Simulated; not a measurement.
Runs of the program on CrB2. It takes space group P6/mmm (No. 191, hexagonal). Conventional cell: a = 2.970 Å, b = 2.970 Å, c = 3.070 Å, α = 90.00°, β = 90.00°, γ = 120.00°. Cr (site symmetry 6/mmm) has 12 B at 2.30 Å as nearest neighbours. B (site symmetry -6m2) has 3 B at 1.71 Å as nearest neighbours.

```tsv
task	level	potentials or basis	U	cell	k mesh	cutoff (eV)	hubbard projectors	double counting	target pressure (GPa)	points for each segment of the path	gap on the mesh (eV)	pressure (GPa)	moment (μB)	relaxed volume (Å³/atom)
relaxation of cell and atoms	LDA+U	built-in PAW	Cr d U = 4.5 eV	relaxed	10 × 10 × 9	420	ortho-atomic (the default)	fll (the default)	-	-	none	0.0	2.74	(c)
relaxation of cell and atoms	PBE	built-in PAW	-	relaxed to 10 GPa	7 × 7 × 7	420	-	-	10	-	none	10.0	0.97	-
relaxation of cell and atoms	PBE	built-in PAW	-	relaxed to 30 GPa	7 × 7 × 7	420	-	-	30	-	none	30.0	0.43	-
relaxation of cell and atoms	PBE	built-in PAW	-	relaxed to 2 GPa	7 × 7 × 7	420	-	-	2	-	none	2.0	1.31	-
band structure	PBE	JTH PAW	-	as given	10 × 10 × 9	1230	-	-	-	14	none	-4.3	1.24	-
single point	PBE	built-in PAW	-	as given	10 × 10 × 9	500	-	-	-	-	none	-4.4	1.24	-
relaxation of cell and atoms	r2SCAN+D3(BJ)	built-in PAW	-	relaxed	10 × 10 × 9	500	-	-	-	-	none	0.0	(a)	(b)
```

Alike in all rows: spin collinear, ferromagnetic start; smearing fermi-dirac 0.05 eV.

**Question.** Estimate the missing entries.

**Answer.** (a) 1.98; (b) 7.74; (c) 8.11.

Caveats: a cell with one magnetic atom can't hold antiferromagnetic order, which such compounds often take; the plane-wave basis is chosen anew once the cell has moved, so the energies of steps on either side of that aren't comparable (some runs); the magnetic or orbital state may not be the lowest (some runs); the PAW data sets come from PBE, with cores solved anew for the run's functional, which leaves a small shift of forces and pressure (some runs); the U is typed as a test and isn't derived for this compound (some runs); pairwise dispersion overbinds metals, which lowers pressure and volume (some runs); the dispersion damping was fitted for another functional or another form of the correction (some runs).

A gap of «none» marks a metal or a gap under the smearing width.

Wall time of the runs with 3 atoms in the input: PBE single point, 3.8 s; PBE cell relaxation (3 runs), 11 to 25 s each; r2SCAN+D3(BJ) cell relaxation, 22 s; LDA+U cell relaxation, 26 s; PBE band structure, 29 s. They ran on 2 threads of Intel Xeon at 2.7 GHz. Launch command: `dft run input.yaml --threads 2 --pin off --max-ram 5632MiB --backend cpu --events-out ev --progress --plain --runs-dir out`. The times give a sense of scale, and aren't a controlled comparison. The hosts were shared, and the program was a development build.
